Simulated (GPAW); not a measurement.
Runs of GPAW 26.7.0 on Os. Symmetry: P6_3/mmc, No. 194, hexagonal system. Conventional cell: a = 2.734 Å, b = 2.734 Å, c = 4.320 Å, α = 90.00°, β = 90.00°, γ = 120.00°. Os (site symmetry -6m2) is surrounded by 12 Os at 2.68 to 2.73 Å. 

| task | level | potentials or basis | spin | cell | optimizer | fmax | max steps | eigensolver | band path | gap on the mesh (eV) | pressure (GPa) | relaxed volume (Å³/atom) |
| --- | --- | --- | --- | --- | --- | --- | --- | --- | --- | --- | --- | --- |
| relaxation of cell and atoms | M06-L | GPAW PAW data sets (gpaw-data 1.2.1), pw | off | relaxed | BFGS | 0.01 eV/Å | 100 | - | - | none | 0.0 | 13.74 |
| relaxation of cell and atoms | r4SCAN | GPAW PAW data sets (gpaw-data 1.2.1), pw | off | relaxed | FIRE | 0.02 eV/Å | 60 | - | - | none | -0.1 | 13.93 |
| relaxation of cell and atoms | PBEsol+D3(BJ) | PAW data sets generated in the run's folder for this functional, pw | off | relaxed | BFGS | 0.05 eV/Å | 60 | - | - | none | 0.1 | 13.54 |
| band structure | TPSS | GPAW PAW data sets (gpaw-data 1.2.1), pw | SOC, no magnetisation | as given | - | - | - | davidson | GMKGALHA,LM,KH | - | -0.2 | - |
| relaxation of cell and atoms | revPBE | the program's PAW data sets (release 1.2.1) made for this functional, pw | off | relaxed | BFGS | 0.01 eV/Å | 40 | - | - | none | 0.0 | (c) |
| band structure | revTPSS | GPAW PAW data sets (gpaw-data 1.2.1), pw | SOC, no magnetisation | as given | - | - | - | davidson | GMKGALHA,LM,KH | - | (b) | - |
| band structure | mBEEF | GPAW PAW data sets (gpaw-data 1.2.1), pw | SOC, no magnetisation | as given | - | - | - | - | GMKGALHA,LM,KH | - | -17.8 | - |
| band structure | WC | PAW data sets generated in the run's folder for this functional, pw | SOC, no magnetisation | as given | - | - | - | - | GMKGALHA,LM,KH | - | (a) | - |

Alike in all rows: k mesh 8 × 8 × 5; cutoff (eV) 600; smearing fermi-dirac 0.05 eV.

Question: Estimate the missing entries.

Answer: (a) -3.2; (b) -4.9; (c) 14.30.

Caveats: the real-space grid changes only in steps as the cell moves (some runs); the PAW data sets were made with another functional, which shifts forces and pressure a little (some runs); spin-orbit coupling was added after a scalar SCF, so levels and gaps hold it while energy, forces, pressure and moments don't (some runs); this program's spin-orbit splittings come out too wide for heavy elements (some runs); pairwise dispersion overbinds metals, which lowers pressure and volume (some runs); so large a pressure means that the cell lies far from this level's equilibrium, or that cutoff or potentials fall short (some runs); the potentials were made for another functional, which shifts forces and pressure (some runs).

A k mesh can miss the band edges, and rows without SOC leave out spin-orbit coupling on Os.

A gap of «none» marks a metal or a gap under the smearing width.

Runs at the PBE level aren't shown here.

Time and hardware: 8 timed runs behind this (inputs of 2 atoms) took 39 s to 13 min of wall time each (median 2 min), on one thread of Arm Neoverse V1. Among them: WC band structure, 39 s; PBEsol+D3(BJ) cell relaxation, 48 s; mBEEF band structure, 1.9 min; revTPSS band structure, 2 min; M06-L cell relaxation, 9.3 min; r4SCAN cell relaxation, 13 min. This isn't a like-for-like benchmark. The hosts were shared with other jobs, which can slow a run.
